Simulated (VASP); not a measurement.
Runs of VASP 6.6.1 on WO3. It takes space group P4/nmm (No. 129, tetragonal). Conventional cell: a = 5.303 Å, b = 5.303 Å, c = 3.935 Å, α = 90.00°, β = 90.00°, γ = 90.00°. Around W (site symmetry 4mm) lie 5 O at 1.73 to 1.89 Å. O (site symmetry 4mm) has 1 W at 1.73 Å as nearest neighbours. Around O (site symmetry 2/m) lie 2 W at 1.89 Å. 

```csv
level,potentials or basis,gap on the mesh (eV),pressure (GPa),largest force (eV/Å)
PBEsol,"VASP PAW PBE potentials, release 64 (W_sv, O)",0.54,4.6,(c)
revPBE,"VASP PAW PBE potentials, release 64 (W_sv, O)",0.65,(b),1.53
LDA,"VASP PAW LDA potentials, release 64 (W_sv, O)",0.48,(a),1.35
RPBE,"VASP PAW PBE potentials, release 64 (W_sv, O)",0.66,13.0,1.53
```

Alike in all rows: task band structure; no spin polarisation; cell as given; k mesh 4 × 4 × 5; cutoff (eV) 520; smearing fermi-dirac 0.05 eV.

Problem. Fill in the values left out.

Solution. (a) 0.8; (b) 12.1; (c) 1.40.

Caveats: spin-orbit coupling is left out, which moves the levels of the heavy elements; the cell was measured hot, at 1200 K; the PAW data sets were made with another functional, which shifts forces and pressure a little (some runs); forces of over 1 eV/Å show positions far from the minimum, so gaps and moduli don't describe the material at rest (some runs).

A k mesh can miss the band edges, and the runs leave out spin-orbit coupling on W.

Runs at the PBE level aren't shown here.

Wall time of the runs with 8 atoms in the input: LDA band structure, 4.9 min; PBEsol band structure, 5.5 min; revPBE band structure, 5.8 min; RPBE band structure, 6.1 min. They ran on one MPI rank of Intel Xeon Platinum 8259CL (Skylake/Cascade Lake). Launch command: `mpirun -np 1 vasp_std > vasp.out`. This isn't a like-for-like benchmark. The hosts were shared, so the times are rough.
